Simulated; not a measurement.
Crystal: LaSe.

```xyz
2
Lattice="0.0000 3.0300 3.0300 3.0300 0.0000 3.0300 3.0300 3.0300 0.0000" Properties=species:S:1:pos:R:3 pbc="T T T"
La   -0.0682   -0.0009   -0.0112
Se    2.9586    3.1132    3.0071
```

The cell isn't the ideal one: atoms moved at random, drawn with an rms of 0.1 Å.

```yaml
Program: an electronic-structure code
Task: relaxation of the atoms
Functional: LDA
Potentials_or_basis: all-electron LAPW, scalar-relativistic
Basis_error_allowed: 0.0005 eV/atom
k_mesh: 6 × 6 × 6
Occupations: fermi-dirac, width 0.1 eV
Spin: no spin polarisation
Hubbard_terms: La f U = 5 eV
```

At the start: volume 27.82 Å³/atom.

Task: Where does the relaxation end?

Result: Over 4 steps the energy falls by 10.8 meV/atom; space group Fm-3m (No. 225, to 0.05 Å).

The path:
| step | energy change (eV) | largest force (eV/Å) |
| --- | --- | --- |
| 1 | 0.0000 | 0.5103 |
| 2 | -0.0013 | 0.4947 |
| 3 | -0.0216 | 0.0047 |
| 4 | -0.0216 | 0.0047 |

Final structure:
```cif
data_structure
_symmetry_space_group_name_H-M 'P 1'
_symmetry_Int_Tables_number 1
_cell_length_a 4.2851
_cell_length_b 4.2851
_cell_length_c 4.2851
_cell_angle_alpha 60.000
_cell_angle_beta 60.000
_cell_angle_gamma 60.000
_cell_volume 55.64
loop_
_atom_site_label
_atom_site_type_symbol
_atom_site_fract_x
_atom_site_fract_y
_atom_site_fract_z
_atom_site_occupancy
La1 La 0.01555 0.97880 0.99816 1
Se1 Se 0.51543 0.47894 0.49803 1
```

Caveat: U is the effective U less J, on atomic orbitals that reach past the spheres; the k mesh is thin for a metal, which can move the energy by tens of meV per atom; U without spin polarisation on a metal has little footing.

The LDA+U relaxation behind this (2 atoms in its input) took 2.4 min of wall time on 2 threads of Intel Xeon Platinum 8175M (Skylake/Cascade Lake), with a peak memory of 0.69 GiB. Command: `dft run input.yaml --threads 2 --pin off --max-ram 5120MiB --backend cpu --events-out ev --progress --plain --runs-dir out`. The host was shared, and the program was a development build.
